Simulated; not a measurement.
# Donors, acceptors and traps in ZnS (F-43m)

Plane-wave DFT, PBE, scalar-relativistic PAW potentials, cutoff 420 eV, no spin-orbit coupling; collinear spin where a cell may carry moments. Host ZnS (F-43m), Kohn–Sham gap 2.02 eV. Supercells of the given numbers of host atoms, atoms relaxed at the host's cell, one site and start each; cells this small leave errors of tenths of an eV. Charged cells carry image-charge and alignment terms; levels count from the valence band top.

| defect | host atoms | levels between neighbouring charges (eV) |
| --- | --- | --- |
| Cu on a Zn site (a) | 32 | (+1/0) under the valence top, (0/-1) 0.57 |
| Hg on a Zn site (a) | 32 | (+1/0) under the valence top, (0/-1) over the conduction bottom |
| Mg on a Zn site (a) | 32 | (+1/0) under the valence top, (0/-1) over the conduction bottom |
| Mn on a Zn site (a) | 32 | (+1/0) under the valence top, (0/-1) over the conduction bottom |
| O on a S site (d) | 32 | (+1/0) under the valence top, (0/-1) over the conduction bottom |
| S on a Zn site (a) | 32 | (+2/+1) under the valence top, (+1/0) 0.21 |
| S vacancy (site d) | 32 | (+2/+1) 1.61, (+1/0) 0.87 |

**Question.** Which charge does each defect take with the Fermi level 0.1 eV inside either band edge, and what does it do to the carriers?

**Answer.** A charge q is lowest where E(q) + qE_F is least, so a level marks the Fermi energy at which two charges cost the same; where a level to a lower charge lies under the one before it, the charge between is skipped.
- Cu on a Zn site (a): 0 near the valence top, -1 near the conduction bottom; deep acceptor (partly filled band).
- Hg on a Zn site (a): 0 near the valence top, 0 near the conduction bottom; neutral across this gap.
- Mg on a Zn site (a): 0 near the valence top, 0 near the conduction bottom; neutral across this gap.
- Mn on a Zn site (a): 0 near the valence top, 0 near the conduction bottom; neutral across this gap.
- O on a S site (d): 0 near the valence top, 0 near the conduction bottom; neutral across this gap.
- S on a Zn site (a): +1 near the valence top, 0 near the conduction bottom; deep donor (the potential alignment is flagged as doubtful, which leaves tenths of an eV).
- S vacancy (site d): +2 near the valence top, 0 near the conduction bottom; deep donor (the potential alignment is flagged as doubtful, which leaves tenths of an eV).

Where marked, a charge state leaves a partly filled band, of the host or of a defect level that is degenerate or spread by the small cell, so the level is doubtful. Only the charges computed compete, so others of either sign may be missing and a defect may be amphoteric. A level outside the gap means that the carrier costs less in a host band than on the defect. Shallow levels can't be resolved in cells this small, and a functional that widens the gap moves the band edges away from deep levels, so a level near an edge here may be deep in the real crystal.

Spin-orbit coupling, left out, matters for the members with heavy elements.

Cost: about 210 core-minutes for the runs cited, on Arm Neoverse V1, Arm Neoverse N1, Intel Xeon Platinum 8488C (Sapphire Rapids) and other processors (shared hosts).